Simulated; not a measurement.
Epitaxial strain in MnB₂: moduli and critical thickness

All numbers below come from DFT PBEsol, scalar-relativistic, plane waves, PAW. Settings: 420 eV cutoff, 18×18×14 k-mesh, Gaussian smearing of 0.10 eV, collinear spin.

Reference structure (relaxed):

```
CELL_PARAMETERS angstrom
2.96996 0.00000 0.00000
-1.48498 2.57206 0.00000
0.00000 0.00000 2.87775
ATOMIC_POSITIONS crystal
Mn 0.00000 0.00000 0.00000
B 0.33333 0.66667 0.50000
B 0.66667 0.33333 0.50000
```

The a-b plane is strained alike in both directions, as on a substrate, while c and the atoms relax within the symmetry that the strain leaves. Stress is positive in compression; energies are free energies at the smearing used, per atom. In a metal the modulus and the response of c depend on the k mesh and the smearing, and in simple metals such as Al they can be off by tens of per cent.

| strain (%) | c (Å) | σ in plane (GPa) | ΔE (meV/atom) |
| --- | --- | --- | --- |
| -3.0 | 2.9343 | 24.60 | 32.40 |
| -2.0 | 2.9151 | 15.86 | 14.11 |
| -1.0 | 2.8963 | 7.66 | 3.46 |
| +0.0 | 2.8777 | 0.01 | 0.00 |
| +1.0 | 2.8593 | -7.09 | 3.29 |
| +2.0 | 2.8406 | -13.63 | 12.86 |
| +3.0 | 2.8213 | -19.62 | 28.23 |

**Question.** Get the biaxial modulus twice, from the stresses and from the energies of the innermost pair.

**Answer.** From stress: M = −Δσ/Δε = (7.66 − (-7.09)) / 0.020 = 738 GPa. Two in-plane directions each store σε/2, so the energy density is Mε²: M = (mean ΔE)/(V ε²) = 3.37 meV / (7.328 Å³ × 0.010²) × 0.16022 GPa Å³/meV = 737 GPa. The two agree.

**Question.** How well does Mε², with M from the stresses, predict the outermost points?

**Answer.** 30.4 meV predicted against 32.4 computed at -3.0 %; 30.4 meV predicted against 28.2 computed at +3.0 %. Compression costs more than stretching, the usual sign of bonds that stiffen as they shorten.

**Question.** How does c respond, and up to what thickness can a film with 1 % or 2 % misfit stay coherent on a thick substrate?

**Answer.** c answers with ε_c = −0.64 ε. In an isotropic solid that ratio is 2ν/(1 − ν), so ν = r/(2 + r) = 0.24. A film of thickness h stores Mε²h per area, 73.8 mJ/m² per nm at 1 %. The Matthews–Blakeslee balance for pure edge misfit dislocations, h = b/(8πf(1 + ν)) × (ln(h/b) + 1), with b taken as the in-plane vector a = 2.97 Å, solved by iteration, gives 3.2 nm at f = 1 % and 1.1 nm at 2 %. This is an isotropic estimate in which the moduli cancel; the real Burgers vector, glide system, anisotropy and slow kinetics can shift it by a factor of a few, mostly upward.

Wall-clock times with 3 atoms in the input, where recorded: PBEsol single point, 11 s; PBEsol cell relaxation (6 runs), 32 to 40 s each. They ran on one thread (processor not recorded). Launch command: `dft run input.yaml --threads 1 --pin off --max-ram 1331MiB --backend cpu --events-out ev --progress --plain --runs-dir out`. Each time covers all that its run computed. The program was a development build.
